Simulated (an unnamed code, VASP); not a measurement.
## Cross-check of Si62Sb (Sb-vacancy pair (E centre) in Si) between VASP and the unnamed code

Aim: how closely do two programs agree when they are given the same cell, functional and k mesh? Of the first pair: The structure shown is the start of the unnamed-code relaxation below; VASP solves that cell, so the two are compared at the walk's first step.

Program: the unnamed code. Level of theory: plane waves, with VASP 6.6.1 beside it; PBE. Results are calculated unless marked as measured.

**1. The starting structure**

The cell holds 63 atoms: 62 Si and 1 Sb. Cell: a = 10.940 Å, b = 10.940 Å, c = 10.940 Å, α = 90.0°, β = 90.0°, γ = 90.0°. It derives from Si (Si (Fd-3m)). Nearest the centre at fractional (0.312, 0.312, 0.312): Sb63 at 1.30 Å, Si5 at 2.87 Å, Si6 at 2.97 Å, Si25 at 2.99 Å, Si4 at 3.00 Å, Si47 at 3.02 Å, Si40 at 3.02 Å, Si8 at 3.93 Å. The cell carries charge −1.

**2. The unnamed code: relaxation, PBE**

The unnamed code runs on its default PAW (the set named soft_2) files.

The two programs are compared at the cell with which this relaxation starts, whose forces are those of its first step.

input.yaml reads:

```yaml
relax:
  f_tol: 0.02
  max_steps: 80
  random_displacement: { amplitude: 0.12, seed: 605 }
crystal:
  lattice:
    - [10.93956648, 0.0, 0.0]
    - [0.0, 10.93956648, 0.0]
    - [0.0, 0.0, 10.93956648]
  atoms:
    - { symbol: Si, position: [0.0, 0.0, 0.25] }
    - { symbol: Si, position: [0.0, 0.25, 0.0] }
    - { symbol: Si, position: [0.25, 0.0, 0.0] }
    - { symbol: Sb, position: [0.25, 0.25, 0.25] }
    - { symbol: Si, position: [0.125, 0.125, 0.375] }
    - { symbol: Si, position: [0.125, 0.375, 0.125] }
    - { symbol: Si, position: [0.375, 0.125, 0.125] }
    - { symbol: Si, position: [0.0, 0.0, 0.75] }
    - { symbol: Si, position: [0.0, 0.25, 0.5] }
    - { symbol: Si, position: [0.25, 0.0, 0.5] }
    - { symbol: Si, position: [0.25, 0.25, 0.75] }
    - { symbol: Si, position: [0.125, 0.125, 0.875] }
    - { symbol: Si, position: [0.125, 0.375, 0.625] }
    - { symbol: Si, position: [0.375, 0.125, 0.625] }
    - { symbol: Si, position: [0.375, 0.375, 0.875] }
    - { symbol: Si, position: [0.0, 0.5, 0.25] }
    - { symbol: Si, position: [0.0, 0.75, 0.0] }
    - { symbol: Si, position: [0.25, 0.5, 0.0] }
    - { symbol: Si, position: [0.25, 0.75, 0.25] }
    - { symbol: Si, position: [0.125, 0.625, 0.375] }
    - { symbol: Si, position: [0.125, 0.875, 0.125] }
    - { symbol: Si, position: [0.375, 0.625, 0.125] }
    - { symbol: Si, position: [0.375, 0.875, 0.375] }
    - { symbol: Si, position: [0.0, 0.5, 0.75] }
    - { symbol: Si, position: [0.0, 0.75, 0.5] }
    - { symbol: Si, position: [0.25, 0.5, 0.5] }
    - { symbol: Si, position: [0.25, 0.75, 0.75] }
    - { symbol: Si, position: [0.125, 0.625, 0.875] }
    - { symbol: Si, position: [0.125, 0.875, 0.625] }
    - { symbol: Si, position: [0.375, 0.625, 0.625] }
    - { symbol: Si, position: [0.375, 0.875, 0.875] }
    - { symbol: Si, position: [0.5, 0.0, 0.25] }
    - { symbol: Si, position: [0.5, 0.25, 0.0] }
    - { symbol: Si, position: [0.75, 0.0, 0.0] }
    - { symbol: Si, position: [0.75, 0.25, 0.25] }
    - { symbol: Si, position: [0.625, 0.125, 0.375] }
    - { symbol: Si, position: [0.625, 0.375, 0.125] }
    - { symbol: Si, position: [0.875, 0.125, 0.125] }
    - { symbol: Si, position: [0.875, 0.375, 0.375] }
    - { symbol: Si, position: [0.5, 0.0, 0.75] }
    - { symbol: Si, position: [0.5, 0.25, 0.5] }
    - { symbol: Si, position: [0.75, 0.0, 0.5] }
    - { symbol: Si, position: [0.75, 0.25, 0.75] }
    - { symbol: Si, position: [0.625, 0.125, 0.875] }
    - { symbol: Si, position: [0.625, 0.375, 0.625] }
    - { symbol: Si, position: [0.875, 0.125, 0.625] }
    - { symbol: Si, position: [0.875, 0.375, 0.875] }
    - { symbol: Si, position: [0.5, 0.5, 0.25] }
    - { symbol: Si, position: [0.5, 0.75, 0.0] }
    - { symbol: Si, position: [0.75, 0.5, 0.0] }
    - { symbol: Si, position: [0.75, 0.75, 0.25] }
    - { symbol: Si, position: [0.625, 0.625, 0.375] }
    - { symbol: Si, position: [0.625, 0.875, 0.125] }
    - { symbol: Si, position: [0.875, 0.625, 0.125] }
    - { symbol: Si, position: [0.875, 0.875, 0.375] }
    - { symbol: Si, position: [0.5, 0.5, 0.75] }
    - { symbol: Si, position: [0.5, 0.75, 0.5] }
    - { symbol: Si, position: [0.75, 0.5, 0.5] }
    - { symbol: Si, position: [0.75, 0.75, 0.75] }
    - { symbol: Si, position: [0.625, 0.625, 0.875] }
    - { symbol: Si, position: [0.625, 0.875, 0.625] }
    - { symbol: Si, position: [0.875, 0.625, 0.625] }
    - { symbol: Si, position: [0.875, 0.875, 0.875] }
  host:
    repeats: [2, 2, 2]
    atoms:
      - { symbol: Si, position: [0.0, 0.0, 0.5] }
      - { symbol: Si, position: [0.0, 0.5, 0.0] }
      # ... 6 more atoms of the perfect host
total_charge: -1
basis:
  ecutwfc: 420
  xc_grid: 2
hamiltonian:
  xc: pbe
kpoints:
  mp_grid: { grid: [1, 1, 1], shift: [0.25, 0.25, 0.25] }
scf:
  occupations: { method: fermi_dirac, width: 0.01 }
  max_iter: 120
output:
  forces: true
  charged_corrections:
    epsilon: 12.98
    static_epsilon: 12.98
    defect_position: [0.3125, 0.3125, 0.3125]
checkpoint:
  write: "../relax1.run"
  compress: false
  write_wavefunctions: true
  write_every: 100000
```

Run with:

```
$ dft run input.yaml --threads 2 --pin off --max-ram 4710MiB --backend cpu --events-out ev --progress --plain --runs-dir out
```

Numbers of over 12 decimals in the logs are rounded to 6 here.

The log of the run:

```text
Engine: dft, aarch64-unknown-linux-gnu
Pseudopotentials: kind: paw
Pseudopotential: Si, paw, valence charge 4, recommended cutoff 420 eV (normal), Si.paw
Pseudopotential: Sb, paw, valence charge 15, recommended cutoff 420 eV (normal), Sb.paw
Functional definition: PBE
  parameter kappa = 0.804
  parameter beta = 0.066725
  exchange = pbe_x(kappa = kappa, mu = beta*pi^2/3)
  correlation = pbe_c(beta = beta)
Crystal: 63 atoms, lattice volume = 1309.183 Å³
Basis set: ecut = 420 eV, 25677 PW (Γ), exchange–correlation on 150×150×150 points (8 copies of the dense FFT grid, shifted against one another)
Bands: 195, of which v1, the nominal top of the filled ones, is band 132 counted from 1 (131 counted from 0)
Symmetry: 1 space group operations
k-points: 1
Non-local potential: Si, projectors of the file, l = 0: 2, l = 1: 2, l = 2: 2
Non-local potential: Sb, projectors of the file, l = 0: 2, l = 1: 2, l = 2: 2, l = 3: 2
PAW form: soft (Blöchl's): semilocal exchange-correlation on the pseudo side does not see the compensation charge
PAW one-centre angular grid: Si, 110 points (default); XC on 64 Gauss nodes
PAW one-centre angular grid: Sb, 590 points (default); XC on 64 Gauss nodes
Initial density: superposition of atomic densities (neutral atoms scaled as one to the charged cell's electrons: chi_scale 0, normalization atom), corrected by the library's trained network
Initial wavefunctions: pseudopotential atomic-orbital guess
Functional: x = pbe(κ = 0.804, μ = 0.219515), c = pbe(β = 0.066725)
SCF iter   1: F=—  HF=-45887.535001 eV  |F-HF|=—  |Δ(HF+E_count)|=         —  Δρ=4.64e-3  dr2=7.66e-1  ethr=1.77e-3  ⟨swp⟩=6.0  Hψ=895  notcnv=0  defer=42
preconditioner: auto → Resta (q_TF=auto, 2.089 Å⁻¹)  ε∞=5.5  [insulator: Δε(μ)=0.117 eV  Ē_g=7.714 eV  σ=0.010 eV  W_gap=0.99  n_scr=202 (ndim 8)  ℏωp=16.4 eV  f_vac=0.000  D(μ)=1.17/eV (n_scr^D=0)  ε∞_Penn≈5.5]
SCF iter   2: F=—  HF=-45887.445743 eV  |F-HF|=—  |Δ(HF+E_count)|=   8.93e-2  Δρ=1.94e-3  dr2=7.98e-2  ethr=2.90e-4  ⟨swp⟩=2.0  Hψ=226  notcnv=0  defer=55
preconditioner: auto → Kerker (q_TF=auto, 2.089 Å⁻¹)  [metal: Δε(μ)=0.019 eV  Ē_g=7.715 eV  σ=0.010 eV  W_gap=0.44  n_scr=202 (ndim 8)  ℏωp=16.4 eV  f_vac=0.000  D(μ)=80.83/eV (n_scr^D=798)]
SCF iter   3: F=—  HF=-45887.439609 eV  |F-HF|=—  |Δ(HF+E_count)|=   6.13e-3  Δρ=1.10e-3  dr2=2.41e-2  ethr=3.02e-5  ⟨swp⟩=2.0  Hψ=153  notcnv=0  defer=55
preconditioner: auto → Resta (q_TF=auto, 2.089 Å⁻¹)  ε∞=5.5  [insulator: Δε(μ)=0.029 eV  Ē_g=7.715 eV  σ=0.010 eV  W_gap=0.63  n_scr=202 (ndim 8)  ℏωp=16.4 eV  f_vac=0.000  D(μ)=60.65/eV (n_scr^D=514)  ε∞_Penn≈5.5]
SCF iter   4: F=—  HF=-45887.439771 eV  |F-HF|=—  |Δ(HF+E_count)|=   1.61e-4  Δρ=9.95e-4  dr2=6.12e-2  ethr=9.14e-6  ⟨swp⟩=3.0  Hψ=280  notcnv=0  defer=55  recentre
SCF iter   5: F=—  HF=-45887.437843 eV  |F-HF|=—  |Δ(HF+E_count)|=   1.93e-3  Δρ=3.25e-4  dr2=5.10e-3  ethr=9.14e-6  ⟨swp⟩=2.0  Hψ=142  notcnv=0  defer=55
SCF iter   6: F=—  HF=-45887.437105 eV  |F-HF|=—  |Δ(HF+E_count)|=   7.38e-4  Δρ=1.91e-4  dr2=1.34e-3  ethr=1.93e-6  ⟨swp⟩=1.0  Hψ=195  notcnv=0  defer=55
SCF iter   7: F=—  HF=-45887.437117 eV  |F-HF|=—  |Δ(HF+E_count)|=   1.21e-5  Δρ=4.89e-5  dr2=8.70e-5  ethr=5.07e-7  ⟨swp⟩=1.0  Hψ=140  notcnv=0  defer=55
SCF iter   8: F=—  HF=-45887.437122 eV  |F-HF|=—  |Δ(HF+E_count)|=   4.92e-6  Δρ=1.60e-5  dr2=1.40e-5  ethr=3.29e-8  ⟨swp⟩=3.0  Hψ=278  notcnv=0  defer=55
SCF iter   9: F=-45887.437122 eV  HF=-45887.437122 eV  |F-HF|=7.22e-7  |Δ(HF+E_count)|=   1.11e-7  Δρ=3.80e-6  dr2=8.77e-7  ethr=3.79e-9  ⟨swp⟩=3.0  Hψ=464  notcnv=0
SCF 1 converged in 9 iterations: F = -45887.437122 eV  dr2 = 8.77e-7
  greatest PAW one-centre occupation: 0.996 electrons in one spin orbital (limit 2), on the Sb atom at site 3 (counted from 0), in its partial waves of l = 2
relax step   1: F+E_penalty+E_count = -45887.43712175 eV  Δ(F+E_penalty+E_count) = +0.000e0 eV  max|allowed force component| = 4.281e0 eV/Å  Δτ_max = 0.0000 Å  (9 SCF iters, dr2 threshold 1.00e-5 eV, accepted)
Initial density: handed on by an earlier stage of this run
Initial wavefunctions: those handed on with the density
iter 1 solved again at ethr=4.08e-4 eV; its pass at ethr=3.10e-3 eV (dr2=1.08e0 eV) is discarded
SCF iter   1: F=—  HF=-45893.553404 eV  |F-HF|=—  |Δ(HF+E_count)|=         —  Δρ=6.43e-3  dr2=1.08e0  ethr=4.08e-4  ⟨swp⟩=1.0  Hψ=924  notcnv=0  defer=55
preconditioner: auto → Kerker (q_TF=auto, 2.089 Å⁻¹)  [metal: Δε(μ)=0.018 eV  Ē_g=7.726 eV  σ=0.010 eV  W_gap=0.43  n_scr=202 (ndim 8)  ℏωp=16.4 eV  f_vac=0.000  D(μ)=81.92/eV (n_scr^D=846)]
SCF iter   2: F=—  HF=-45893.465128 eV  |F-HF|=—  |Δ(HF+E_count)|=   8.83e-2  Δρ=3.59e-3  dr2=2.59e-1  ethr=4.08e-4  ⟨swp⟩=1.0  Hψ=140  notcnv=0  defer=55
[...]
atom  46  Si    -0.00153486    -0.00092690    -0.00046837
  atom  47  Si     0.00034590    -0.00575538     0.00052695
  atom  48  Si    -0.00268949     0.00065879     0.00175838
  atom  49  Si    -0.00138537     0.00238226     0.00060888
  atom  50  Si     0.00018327     0.00127990     0.00100564
  atom  51  Si    -0.00034882    -0.00017338     0.00122508
  atom  52  Si    -0.00020449     0.00069613     0.00027077
  atom  53  Si    -0.00080506    -0.00281447    -0.00116119
  atom  54  Si    -0.00005745    -0.00128702     0.00018166
  atom  55  Si     0.00037700    -0.00081232    -0.00093622
  atom  56  Si    -0.00102691    -0.00014885    -0.00034199
  atom  57  Si    -0.00010722     0.00119026     0.00003380
  atom  58  Si    -0.00005272    -0.00041557    -0.00102946
  atom  59  Si    -0.00113244     0.00104908    -0.00024442
  atom  60  Si    -0.00006944    -0.00086663    -0.00017080
  atom  61  Si     0.00036165     0.00016744    -0.00062882
  atom  62  Si     0.00028822    -0.00128611    -0.00157145
  atom  63  Si     0.00105557    -0.00044470    -0.00029351
  max |Σ_I F_I| component: 1.26e-5 eV/Å
--- Charged-cell corrections in eV (Makov–Payne, q = -1.000 e, ε = 12.980) ---
  F (periodic)     = -45895.405360  (uncorrected; the corrections below are reported, never added to it)
  E_corr1          = +0.143864  (monopole, q²α_M/2εL)
  F Makov-Payne    = -45895.261496  (F + E_corr1; no measured alignment; for a localised charge, not one spread in a band: unchecked)
  no potential alignment in this run, which stands beside a crystal: run the host's input off dft write-host-input, and read the two finished runs by dft place-levels (neither reads a slab, a wire or a sheet, whose cell leaves a vacuum)
--- Band table (eV) ---
  k-point 0: bands = [... 128 lower, 5.5781, 5.5819, 5.7233, 6.3075, 6.3195, 6.9583, 6.9591, 7.0575, ... 59 higher]
--- Relaxed structure (10 steps of the walk, 8 accepted, 0 SCFs on fresh bases) ---
  F+E_penalty+E_count = -45895.40535962 eV   max|allowed force component| = 1.262e-2 eV/Å
  atoms:
    - { symbol: Si, position: [0.00177658, 0.00049666, 0.249644] }
    - { symbol: Si, position: [0.00165266, 0.249469, 0.000370062] }
    - { symbol: Si, position: [0.250987, 0.00052872, 0.000513466] }
    - { symbol: Sb, position: [0.295438, 0.296639, 0.295162] }
    - { symbol: Si, position: [0.126812, 0.126489, 0.373913] }
    - { symbol: Si, position: [0.126715, 0.374524, 0.125746] }
    - { symbol: Si, position: [0.374739, 0.126541, 0.125859] }
    - { symbol: Si, position: [-0.000291799, -0.00151544, 0.748537] }
    - { symbol: Si, position: [-0.0010951, 0.247388, 0.498835] }
    - { symbol: Si, position: [0.248502, -0.00185092, 0.498021] }
    - { symbol: Si, position: [0.248356, 0.248361, 0.747546] }
    - { symbol: Si, position: [0.124928, 0.123568, 0.874434] }
    - { symbol: Si, position: [0.124285, 0.374496, 0.622111] }
    - { symbol: Si, position: [0.374001, 0.125466, 0.620563] }
    - { symbol: Si, position: [0.374368, 0.372841, 0.873036] }
    - { symbol: Si, position: [-0.000870735, 0.498769, 0.247858] }
    - { symbol: Si, position: [-0.000122526, 0.748692, -0.00134537] }
    - { symbol: Si, position: [0.249067, 0.498514, -0.00198239] }
    - { symbol: Si, position: [0.248992, 0.746954, 0.248145] }
    - { symbol: Si, position: [0.125340, 0.621302, 0.374447] }
    - { symbol: Si, position: [0.125156, 0.874325, 0.123856] }
    - { symbol: Si, position: [0.375130, 0.620767, 0.124885] }
    - { symbol: Si, position: [0.374156, 0.873120, 0.372773] }
    - { symbol: Si, position: [-0.00162466, 0.498170, 0.748082] }
    - { symbol: Si, position: [-0.00132357, 0.748041, 0.497817] }
[...]
- { symbol: Si, position: [0.497641, 0.497123, 0.745412] }
    - { symbol: Si, position: [0.497402, 0.744785, 0.496379] }
    - { symbol: Si, position: [0.746955, 0.497235, 0.496733] }
    - { symbol: Si, position: [0.748341, 0.747948, 0.747376] }
    - { symbol: Si, position: [0.622687, 0.622065, 0.871712] }
    - { symbol: Si, position: [0.622148, 0.871802, 0.621097] }
    - { symbol: Si, position: [0.872902, 0.622328, 0.621908] }
    - { symbol: Si, position: [0.873992, 0.872870, 0.872771] }
```

Elapsed: 3.7 min, on 2 threads of Arm Neoverse V1, shared host; peak memory 1.6 GiB.

The column dr2 measures how far the density is from self-consistency, as an energy; F and HF (Harris–Foulkes) agree once it is small.

(Continued in part 2 of 3.)

[Lines on the potential files, build, host, timing and source positions are cut from VASP's logs without a mark.]

[Logs are printed without paths, hosts, clocks, repeated set-up lines and the standing remarks that a program may print on its own settings, such as how far it seeks lower states.]

[Hosts, paths, dates, database ids (printed as entryN), source tags and the programs' standing remarks are cut or masked in the printed files.]

[VASP runs that did not converge can be left out without a line of their own.]
